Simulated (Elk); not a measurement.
Compton profiles of LiBr (Fm-3m)

```xyz
2
Lattice="0.0000 2.7506 2.7506 2.7506 0.0000 2.7506 2.7506 2.7506 0.0000" Properties=species:S:1:pos:R:3 pbc="T T T"
Li    0.0000    0.0000    0.0000
Br    2.7506    2.7506    2.7506
```

Unless marked otherwise, the numbers come from LDA, all-electron APW+lo in Elk 11.2.3 with local patches, scalar-relativistic. k mesh 8×8×8, Fermi-Dirac smearing of 0.027 eV, RKmax 7.5. Cell and positions are as listed in the database, not relaxed. The structure is one entry of a database and needn't be the stable phase.

The momentum density of the 20 electrons in bands (cores left out) is summed up to 8 bohr⁻¹ and integrated over planes: J(p) = ∬ ρ(p) d²p⊥, in electrons a cell per bohr⁻¹, impulse approximation, no correlation correction.

Q: What are the directional profiles (Cartesian directions)?

A: 

| p (bohr⁻¹) | J[100] | J[110] | J[111] |
| --- | --- | --- | --- |
| 0.00 | 6.474 | 6.511 | 6.531 |
| 0.25 | 6.210 | 6.264 | 6.249 |
| 0.50 | 5.328 | 5.247 | 5.340 |
| 0.75 | 3.945 | 3.979 | 3.855 |
| 1.00 | 2.547 | 2.504 | 2.516 |
| 1.25 | 1.790 | 1.796 | 1.824 |
| 1.50 | 1.474 | 1.500 | 1.495 |
| 1.75 | 1.305 | 1.312 | 1.303 |
| 2.00 | 1.184 | 1.176 | 1.178 |
| 2.25 | 1.082 | 1.082 | 1.082 |
| 2.50 | 0.998 | 0.997 | 0.995 |
| 2.75 | 0.914 | 0.908 | 0.910 |
| 3.00 | 0.824 | 0.824 | 0.826 |
| 3.25 | 0.740 | 0.747 | 0.744 |
| 3.50 | 0.664 | 0.666 | 0.665 |
| 3.75 | 0.594 | 0.589 | 0.591 |
| 4.00 | 0.524 | 0.522 | 0.522 |

Q: How many electrons have |p| along the first direction under 4 bohr⁻¹, and how large is the anisotropy?

A: Twice the area under J[100] is 16.55 (the cutoff trims the planes, and the coarse grid in p adds an error of a per cent or so) of 20; the rest lies at higher momentum, in the tails that orthogonality to the cores and any tightly bound shells give, or beyond the cutoff. Against J[100], the largest difference is J[111] − J[100] near p = 0.75, -0.091, or -1.4 % of J(0).

Limits of these numbers: this read-out of Elk was held against a second program or published values on a few crystals only; momentum cutoff trims the tails of tight shells.

The Elk run behind this (2 atoms in its input, one SCF iteration) took 87 s of wall time on one thread of AMD EPYC 7R43 (Zen 3). The command was `OMP_NUM_THREADS=1 elk`. The host was shared with other jobs.
